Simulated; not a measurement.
**Symmetry broken, then relaxed in ScAl**

Computed with an electronic-structure code, DFT r2SCAN, scalar-relativistic, plane waves, PAW. Cutoff 500 eV, Γ-centred 10×10×10 k-points, Gaussian smearing of 0.15 eV. No spin polarisation. Energies are free energies at this smearing, counted from the undisturbed cell; pressure is positive in compression.

The starting cell (relaxed at this level; it needn't be the usual structure):

```
CELL_PARAMETERS angstrom
3.36910 0.00000 0.00000
0.00000 3.36910 0.00000
0.00000 0.00000 3.36910
ATOMIC_POSITIONS crystal
Sc 0.50000 0.50000 0.50000
Al 0.00000 0.00000 0.00000
```

The atoms are displaced (Å, in the unstrained cell):

| atom | ux | uy | uz |
| --- | --- | --- | --- |
| Sc1 | 0.007 | -0.008 | 0.004 |
| Al2 | -0.007 | 0.008 | -0.004 |

The cell is strained by (-0.0219, 0.0108, 0.0111, 0.0189, 0.0471, 0.0160) (xx, yy, zz, yz, xz, xy; engineering shear). Cell and atoms are then relaxed.

Task: Does the relaxation return to the undisturbed structure?

Result: Yes (up to a choice of domain or origin): same space group and volume, and an energy 0.0 meV/atom from it. The disturbance itself cost 18.7 meV/atom. The final space group reads Pm-3m (tolerance 0.05 Å) and the volume changes by 0.08 %.

Final structure:

```
Sc Al
1.0
     3.36331    0.00010    0.00023
     0.00003    3.37211    0.00006
    -0.00004    0.00003    3.37462
Sc Al
1 1
Cartesian
  1.6816 1.6861 1.6874
  0.0000 3.3721 0.0001
```

The relaxation, step by step (energy from the first step; small jumps at an unchanged geometry come where the plane waves are selected anew for the new cell):

| step | ΔE (meV/atom) | largest force component (eV/Å) | pressure (GPa) |
| --- | --- | --- | --- |
| 1 | 0.0 | 0.092 | 0.45 |
| 2 | -8.5 | 0.078 | 0.51 |
| 3 | -18.4 | 0.003 | -0.31 |
| 4 | -18.7 | 0.000 | 0.01 |
| 5 | -18.7 | 0.000 | 0.01 |

Wall time of the runs with 2 atoms in the input, where recorded: r2SCAN single point (2 runs), 7.9 to 79 s each; r2SCAN cell relaxation, 7.9 min. They ran on one thread of Intel Xeon at 2.5 GHz (Skylake/Cascade Lake). Launch command: `dft run input.yaml --threads 1 --pin off --max-ram 2560MiB --backend cpu --events-out ev --progress --plain --runs-dir out`. Each time covers all that its run computed. The hosts were shared, and the program was a development build.
